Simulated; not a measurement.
# SnS (Fm-3m): reference runs

How does SnS come out in PBE? The cell is run as given and disturbed.

All numbers are computed with an electronic-structure code; they aren't measurements. Logs are shortened: lines on timing, memory, paths and dates and some standing lists are left out, and cuts for length are marked.

### Step 1. The crystal as given

Symmetry: Fm-3m, No. 225, cubic system. Conventional cell: a = 5.800 Å, b = 5.800 Å, c = 5.800 Å, α = 90.00°, β = 90.00°, γ = 90.00°. Sn (site symmetry m-3m) is surrounded by 6 S at 2.90 Å. Around S (site symmetry m-3m) lie 6 Sn at 2.90 Å.

Measurements of this composition are mostly on another form, of space group No. 62.

### Step 2. Single point, PBE

input.yaml reads:

```yaml
crystal:
  lattice:
    - [0.0, 2.9, 2.9]
    - [2.9, 0.0, 2.9]
    - [2.9, 2.9, 0.0]
  atoms:
    - { symbol: Sn, position: [0.5, 0.5, 0.5] }
    - { symbol: S, position: [0.0, 0.0, 0.0] }
hamiltonian:
  xc: pbe
  pseudopotentials: { kind: paw }
kpoints:
  mp_grid: { grid: [8, 8, 8] }
scf:
  occupations: { method: fermi_dirac, width: 0.05 }
output:
  forces: true
  stress: true
  eigenvalues: true
  write_density: true
  write_potential: true
  elf: true
  volumetric_format: npy
```

Potentials or basis: built-in PAW.

Started as:

```console
> dft run input.yaml --threads 1 --pin off --max-ram 2560MiB --backend cpu --events-out ev --progress --plain --runs-dir out
```

The program printed:

```text
Warning: RAYON_NUM_THREADS=1 ignored (pool sized by the plan → 1); use --threads N
Engine: dft, x86_64-unknown-linux-gnu
Pseudopotentials: kind: paw
Pseudopotential: Sn, paw, valence charge 14, recommended cutoff 420 eV (normal), Sn.paw
Pseudopotential: S, paw, valence charge 6, recommended cutoff 420 eV (normal), S.paw
Functional definition: PBE
  parameter kappa = 0.804
  parameter beta = 0.06672455060314922
  exchange = pbe_x(kappa = kappa, mu = beta*pi^2/3)
  correlation = pbe_c(beta = beta)
Crystal: 2 atoms, lattice volume = 48.778 Å³
Basis set: ecut = 420 eV, 941 PW (Γ), exchange–correlation on 60×60×60 points (8 copies of the dense FFT grid, shifted against one another)
Bands: 14, of which v1, the nominal top of the filled ones, is band 10 counted from 1 (9 counted from 0)
Symmetry: 48 space group operations
Space group: Fm-3m (ITA 225), of the structure as read, at distance tolerance 3.7e-5 Å
k-points: 29 of 512
Non-local potential: Sn, projectors of the file, l = 0: 2, l = 1: 2, l = 2: 2, l = 3: 2
Non-local potential: S, projectors of the file, l = 0: 2, l = 1: 2, l = 2: 2
PAW form: soft (Blöchl's): semilocal exchange-correlation on the pseudo side does not see the compensation charge
PAW one-centre angular grid: Sn, 590 points (default); XC on 64 Gauss nodes
PAW one-centre angular grid: S, 110 points (default); XC on 64 Gauss nodes
Initial density: superposition of atomic densities (neutral atoms: chi_scale 0, normalization atom), corrected by the library's trained network
Initial wavefunctions: pseudopotential atomic-orbital guess
Functional: x = pbe(κ = 0.804, μ = 0.2195149727645171), c = pbe(β = 0.06672455060314922)
SCF iter   1: F=—  HF=-6927.098972 eV  |F-HF|=—  |Δ(HF+E_count)|=         —  Δρ=5.27e-4  dr2=8.72e-5  ethr=1.77e-3  ⟨swp⟩=5.8  Hψ=2321  notcnv=0
preconditioner: auto → none  [insulator: Δε(μ)=0.633 eV  Ē_g=17.586 eV  σ=0.050 eV  W_gap=0.99  n_scr=14 (ndim 8)  ℏωp=23.8 eV  f_vac=0.000  D(μ)=0.00/eV (n_scr^D=0)  ε∞_Penn≈2.8]
SCF iter   2: F=—  HF=-6927.097661 eV  |F-HF|=—  |Δ(HF+E_count)|=   1.31e-3  Δρ=3.85e-4  dr2=6.08e-5  ethr=4.36e-7  ⟨swp⟩=3.0  Hψ=1001  notcnv=0
SCF iter   3: F=—  HF=-6927.097669 eV  |F-HF|=—  |Δ(HF+E_count)|=   8.52e-6  Δρ=1.62e-4  dr2=1.02e-5  ethr=3.04e-7  ⟨swp⟩=2.0  Hψ=659  notcnv=0
SCF iter   4: F=—  HF=-6927.097684 eV  |F-HF|=—  |Δ(HF+E_count)|=   1.50e-5  Δρ=5.94e-5  dr2=1.72e-6  ethr=5.12e-8  ⟨swp⟩=2.0  Hψ=697  notcnv=0
SCF iter   5: F=—  HF=-6927.097683 eV  |F-HF|=—  |Δ(HF+E_count)|=   1.07e-6  Δρ=1.75e-5  dr2=1.68e-7  ethr=8.60e-9  ⟨swp⟩=2.0  Hψ=600  notcnv=0
SCF iter   6: F=-6927.097683 eV  HF=-6927.097683 eV  |F-HF|=2.46e-8  |Δ(HF+E_count)|=   1.04e-7  Δρ=5.93e-6  dr2=1.94e-8  ethr=5.00e-10  ⟨swp⟩=8.9  Hψ=2767  notcnv=0
SCF 1 converged in 6 iterations: F = -6927.097683 eV  dr2 = 1.94e-8
SCF converged after 6 iterations
Free energy (F): -6927.097683 eV
Harris-Foulkes:  -6927.097683 eV  (|F-HF|=2.46e-8)
Internal energy: -6927.097631 eV  (E = F + TS)
E sigma→0 (E₀):  -6927.097657 eV
Entropy (-TS):   -0.000052 eV (-0.026 meV/atom)
Fermi energy:    8.954832 eV
--- Per-component energies (eV) ---
  E_band       = -100.815488
  E_kinetic    = 291.125754
  E_local      = -1056.374090  (includes V_loc(G=0)·N_el)
  E_nonlocal   = -4.355819
  E_hartree    = 603.190499
  E_xc         = -480.567808
  E_vxc        = -184.141680  (∫ρ·V_xc dr)
  E_paw        = -4732.448323  (= ΣΔE_a)
  E_vpaw       = -353.443881  (= ΣTr[D̂ρ^β])
  E_aug_tail   = 0.000001  (compensation charges beyond the density's cutoff)
  E_ewald      = -1547.667846
  E_smearing   = -0.000052  (= −TS)
  E_closure    = -0.000000  (closes the sum)
  Σ components = -6927.097683   (vs F -6927.097683, Δ=0.00e0)
--- Forces (eV/Å), atoms counted from 1 ---
  atom   1  Sn     0.00000000    -0.00000000     0.00000000
  atom   2  S     -0.00000000     0.00000000     0.00000000
  max |Σ_I F_I| component: 5.73e-29 eV/Å
--- Stress (GPa, compression-positive) ---
        1.301549       0.000000       0.000000
        0.000000       1.301549      -0.000000
        0.000000      -0.000000       1.301549
  P = ⅓ Tr σ = 1.3015 GPa (13.015 kbar)
--- Band table (eV; the first three rows and the last of 29) ---
  k-point 0: bands = ["-12.9798", "-12.9798", "-12.9798", "-12.9711", "-12.9711", "-5.3479", "3.8504", "6.0701", "6.0701", "6.0701", "13.4961", "13.4961", "13.4961", "14.6020"]
  k-point 1: bands = ["-12.9793", "-12.9783", "-12.9783", "-12.9713", "-12.9713", "-5.2222", "3.1243", "6.0885", "6.0885", "6.6781", "12.4080", "12.6123", "12.6123", "14.7854"]
  k-point 2: bands = ["-12.9793", "-12.9793", "-12.9780", "-12.9672", "-12.9672", "-4.8794", "1.8925", "6.1488", "6.1488", "7.5784", "10.9726", "11.3565", "11.3565", "15.0982"]
  k-point 28: bands = ["-12.9977", "-12.9720", "-12.9720", "-12.9688", "-12.9535", "-3.8645", "1.7168", "3.6050", "3.6050", "7.6000", "10.4288", "13.1008", "13.1008", "16.3269"]
```

It took 0.92 s on 1 thread of INTEL XEON PLATINUM 8581C at 2.30GHz (Emerald Rapids), shared host; peak memory 0.36 GiB.

What came out:

| Quantity | Value |
| --- | --- |
| Free energy | -6927.0977 eV |
| Pressure | 1.3 GPa |
| Band gap on the k mesh | 0.63 eV, direct |

Caveat: spin-orbit coupling is left out, which moves the levels of the heavy elements. A k mesh can miss the band edges.

### Step 3. Single point, PBE (atoms moved at random, drawn with an rms of 0.05 Å)

input.yaml reads:

```yaml
crystal:
  lattice:
    - [0.0, 2.9, 2.9]
    - [2.9, 0.0, 2.9]
    - [2.9, 2.9, 0.0]
  atoms:
    - { symbol: Sn, position: [0.507172, 0.502909, 0.499691] }
    - { symbol: S, position: [-0.003728, 0.011865, -0.000681] }
hamiltonian:
  xc: pbe
  pseudopotentials: { kind: paw }
kpoints:
  mp_grid: { grid: [8, 8, 8] }
scf:
  occupations: { method: fermi_dirac, width: 0.05 }
output:
  forces: true
  stress: true
  eigenvalues: true
```

Potentials or basis: built-in PAW.

Started as:

```console
> dft run input.yaml --threads 1 --pin off --max-ram 2560MiB --backend cpu --events-out ev --progress --plain --runs-dir out
```

The program printed:

```text
Warning: RAYON_NUM_THREADS=1 ignored (pool sized by the plan → 1); use --threads N
[... 9 set-up lines as earlier in the session ...]
Crystal: 2 atoms, lattice volume = 48.778 Å³
Basis set: ecut = 420 eV, 941 PW (Γ), exchange–correlation on 60×60×60 points (8 copies of the dense FFT grid, shifted against one another)
Bands: 14, of which v1, the nominal top of the filled ones, is band 10 counted from 1 (9 counted from 0)
Symmetry: 1 space group operations
Space group: P1 (ITA 1), of the structure as read, at distance tolerance 3.7e-5 Å
k-points: 260 of 512 (time reversal used)
[... 8 set-up lines as earlier in the session ...]
SCF iter   1: F=—  HF=-6927.098795 eV  |F-HF|=—  |Δ(HF+E_count)|=         —  Δρ=5.36e-4  dr2=9.14e-5  ethr=1.77e-3  ⟨swp⟩=5.8  Hψ=21268  notcnv=0
preconditioner: auto → none  [insulator: Δε(μ)=0.629 eV  Ē_g=17.587 eV  σ=0.050 eV  W_gap=0.99  n_scr=14 (ndim 8)  ℏωp=23.8 eV  f_vac=0.000  D(μ)=0.00/eV (n_scr^D=0)  ε∞_Penn≈2.8]
SCF iter   2: F=—  HF=-6927.097602 eV  |F-HF|=—  |Δ(HF+E_count)|=   1.19e-3  Δρ=3.95e-4  dr2=6.39e-5  ethr=4.57e-7  ⟨swp⟩=3.0  Hψ=8825  notcnv=0
SCF iter   3: F=—  HF=-6927.097608 eV  |F-HF|=—  |Δ(HF+E_count)|=   6.54e-6  Δρ=1.76e-4  dr2=1.21e-5  ethr=3.20e-7  ⟨swp⟩=2.0  Hψ=5764  notcnv=0
SCF iter   4: F=—  HF=-6927.097625 eV  |F-HF|=—  |Δ(HF+E_count)|=   1.65e-5  Δρ=6.00e-5  dr2=1.79e-6  ethr=6.03e-8  ⟨swp⟩=2.0  Hψ=6252  notcnv=0
SCF iter   5: F=—  HF=-6927.097624 eV  |F-HF|=—  |Δ(HF+E_count)|=   1.03e-6  Δρ=2.28e-5  dr2=3.46e-7  ethr=8.93e-9  ⟨swp⟩=2.0  Hψ=5402  notcnv=0
SCF iter   6: F=-6927.097624 eV  HF=-6927.097624 eV  |F-HF|=7.77e-8  |Δ(HF+E_count)|=   1.50e-7  Δρ=1.02e-5  dr2=6.29e-8  ethr=5.00e-10  ⟨swp⟩=5.9  Hψ=17197  notcnv=0
SCF 1 converged in 6 iterations: F = -6927.097624 eV  dr2 = 6.29e-8
SCF converged after 6 iterations
Free energy (F): -6927.097624 eV
Harris-Foulkes:  -6927.097624 eV  (|F-HF|=7.77e-8)
Internal energy: -6927.097574 eV  (E = F + TS)
E sigma→0 (E₀):  -6927.097599 eV
Entropy (-TS):   -0.000050 eV (-0.025 meV/atom)
Fermi energy:    8.954230 eV
--- Per-component energies (eV) ---
  E_band       = -100.816809
  E_kinetic    = 291.139726
  E_local      = -1056.569542  (includes V_loc(G=0)·N_el)
  E_nonlocal   = -4.352807
  E_hartree    = 603.289031
  E_xc         = -480.570951
  E_vxc        = -184.146346  (∫ρ·V_xc dr)
  E_paw        = -4732.454505  (= ΣΔE_a)
  E_vpaw       = -353.453986  (= ΣTr[D̂ρ^β])
  E_aug_tail   = 0.000001  (compensation charges beyond the density's cutoff)
  E_ewald      = -1547.578527
  E_smearing   = -0.000050  (= −TS)
  E_closure    = 0.000000  (closes the sum)
  Σ components = -6927.097624   (vs F -6927.097624, Δ=0.00e0)
--- Forces (eV/Å), atoms counted from 1 ---
  atom   1  Sn     0.00197694    -0.00263764    -0.00043773
  atom   2  S     -0.00197072     0.00262948     0.00043626
  max |Σ_I F_I| component: 8.16e-6 eV/Å
--- Stress (GPa, compression-positive) ---
        1.332262      -0.013774      -0.002374
       -0.013774       1.343367       0.003119
       -0.002374       0.003119       1.317763
  P = ⅓ Tr σ = 1.3311 GPa (13.311 kbar)
--- Band table (eV; the first three rows and the last of 260) ---
  k-point 0: bands = ["-12.9789", "-12.9788", "-12.9786", "-12.9702", "-12.9701", "-5.3502", "3.8517", "6.0656", "6.0701", "6.0714", "13.4712", "13.4769", "13.4967", "14.6019"]
  k-point 1: bands = ["-12.9783", "-12.9773", "-12.9772", "-12.9705", "-12.9703", "-5.2244", "3.1245", "6.0871", "6.0880", "6.6769", "12.3935", "12.6094", "12.6249", "14.7747"]
  k-point 2: bands = ["-12.9784", "-12.9783", "-12.9770", "-12.9662", "-12.9662", "-4.8815", "1.8917", "6.1464", "6.1470", "7.5778", "10.9708", "11.3588", "11.3638", "15.0945"]
  k-point 259: bands = ["-12.9833", "-12.9832", "-12.9754", "-12.9570", "-12.9570", "-4.2405", "0.4020", "6.2802", "6.2825", "8.6846", "9.3131", "10.1224", "10.1265", "16.9913"]
```

It took 6.8 s on 1 thread of INTEL XEON PLATINUM 8581C at 2.30GHz (Emerald Rapids), shared host; peak memory 0.53 GiB.

What came out:

```yaml
Free_energy: -6927.0976 eV
Pressure: 1.3 GPa
Largest_force: 0.003 eV/Å
Band_gap_on_the_k_mesh: 0.63 eV, direct
```

Forces on the atoms (eV/Å):
```
Sn   0.002 -0.003  0.000
S   -0.002  0.003  0.000
```

Levels at points of the mesh, in eV from the valence-band top:
```csv
k point,band 8,band 9,band 10,band 11,band 12,band 13
"(0.00, 0.00, 0.00)",-2.62,-2.62,-2.61,4.79,4.79,4.81
"(0.00, 0.00, -0.50)",-2.40,-2.40,0.00,0.63,1.44,1.44
"(0.00, -0.50, 0.00)",-2.41,-2.40,-0.01,0.64,1.43,1.44
"(0.00, -0.50, -0.50)",-5.77,-4.00,-4.00,2.99,5.45,5.45
"(-0.50, 0.00, 0.00)",-2.41,-2.40,-0.01,0.64,1.43,1.44
"(-0.50, 0.00, -0.50)",-5.74,-4.00,-4.00,3.00,5.45,5.45
"(-0.50, -0.50, 0.00)",-5.85,-4.00,-3.99,2.99,5.45,5.46
"(-0.50, -0.50, -0.50)",-2.40,-2.40,0.00,0.63,1.44,1.44
```

Caveat: spin-orbit coupling is left out, which moves the levels of the heavy elements.
